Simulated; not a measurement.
**ThTi2O6, one structure, two calculations**

Cell: a structure deposited in the COD, its atoms then relaxed with PBE in this cell.

```cif
data_ThTi2O6
_symmetry_space_group_name_H-M 'C2/c'
_symmetry_Int_Tables_number 15
_cell_length_a 10.8080
_cell_length_b 8.5800
_cell_length_c 5.1960
_cell_angle_alpha 90.000
_cell_angle_beta 115.250
_cell_angle_gamma 90.000
loop_
_atom_site_label
_atom_site_type_symbol
_atom_site_symmetry_multiplicity
_atom_site_Wyckoff_symbol
_atom_site_fract_x
_atom_site_fract_y
_atom_site_fract_z
Th Th 4 e 0.5000 0.6884 0.7500
Ti Ti 8 f 0.7295 0.9181 0.4381
O7 O 8 f 0.6381 0.0901 0.5288
O11 O 8 f 0.6396 0.7581 0.5312
O15 O 8 f 0.1364 0.9590 0.6541
```

One atom of each set is listed; the run and its k-mesh use a cell of 18 atoms with edges of 6.90, 6.90, 5.20 Å.

First run. Method: Kohn–Sham DFT, PBE, plane waves and PAW, scalar-relativistic, 420 eV cutoff, Γ-centred 4×4×5 k-points, Fermi–Dirac smearing 0.02 eV.

```tsv
site	V_zz (10²¹ V/m²)	η
Th	-19.40	0.71
Ti	-2.95	0.80
O7	1.68	0.30
O11	1.56	0.43
O15	0.93	0.58
```

Second run. The same atoms and settings, except that the functional is r2SCAN and the cutoff is 500 eV.

Q: Given the first result, estimate the second.

A: 

| site | V_zz | η | change of V_zz |
| --- | --- | --- | --- |
| Th | -19.84 | 0.76 | -0.44 |
| Ti | -2.91 | 0.80 | +0.04 |
| O7 | 1.57 | 0.42 | -0.11 |
| O11 | 1.54 | 0.59 | -0.02 |
| O15 | 0.88 | 0.73 | -0.05 |

The largest change of V_zz is on Th, from -19.40 to -19.84. In per cent, |V_zz| changes by +2 on Th, -1 on Ti, -6 to -1 on O (all sites that start above 0.5). Where |V_zz| stays above 0.1, η moves most on O11, from 0.43 to 0.59.

Spin–orbit coupling is left out, which shifts gradients on Th by tens of per cent.

Run times: of two timed runs behind this (inputs of 18 atoms), the shorter needed 48 s of wall time and the longer 90 s, on one thread of Intel Xeon 6975P-C (Granite Rapids). Launch command: `dft run input.yaml --threads 1 --pin off --max-ram 3072MiB --backend cpu --events-out ev --progress --plain --runs-dir out`. The hosts were shared, so the times are rough. The program was a development build.
